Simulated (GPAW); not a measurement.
Crystal: W.

```xyz
1
Lattice="0.0000 2.0300 2.0300 2.0300 0.0000 2.0300 2.0300 2.0300 0.0000" Properties=species:S:1:pos:R:3 pbc="T T T"
W     0.0000    0.0000    0.0000
```

This isn't the form of W at room conditions, which is bcc.

| Item | Value |
| --- | --- |
| Program | GPAW 26.7.0 |
| Task | relaxation of cell and atoms |
| Functional | r2SCAN |
| Dispersion | D4 |
| Potentials or basis | GPAW PAW data sets (gpaw-data 1.2.1) |
| Cutoff | 600 eV |
| Basis | pw |
| k mesh | 11 × 11 × 11 |
| Occupations | fermi-dirac, width 0.05 eV |
| Spin | no spin polarisation |

At the start: pressure -9.9 GPa; volume 16.73 Å³/atom.

Q: Where does the relaxation end?

A: Over 3 steps the energy falls by 19.1 meV/atom and the volume is 16.16 Å³/atom (-3.4 %); space group Fm-3m (No. 225, to 0.05 Å).

Step by step:
| step | energy change (eV) | largest force (eV/Å) | pressure (GPa) | volume (Å³) |
| --- | --- | --- | --- | --- |
| 1 | 0.0000 | 0.0000 | -9.88 | 16.73 |
| 2 | -0.0179 | 0.0000 | 2.73 | 16.01 |
| 3 | -0.0191 | 0.0000 | -0.13 | 16.16 |

Final structure:
```
CELL_PARAMETERS angstrom
0.00000 2.00648 2.00648
2.00648 0.00000 2.00648
2.00648 2.00648 0.00000
ATOMIC_POSITIONS crystal
W 0.00000 0.00000 0.00000
```

Caveat: the real-space grid changes only in steps as the cell moves; the PAW data sets were made with another functional, which shifts forces and pressure a little; pairwise dispersion overbinds metals, which lowers pressure and volume.

Timing: the r2SCAN+D4 cell relaxation behind this took 3.6 min (wall time) on one thread of Arm Neoverse N1. The host was shared with other jobs.
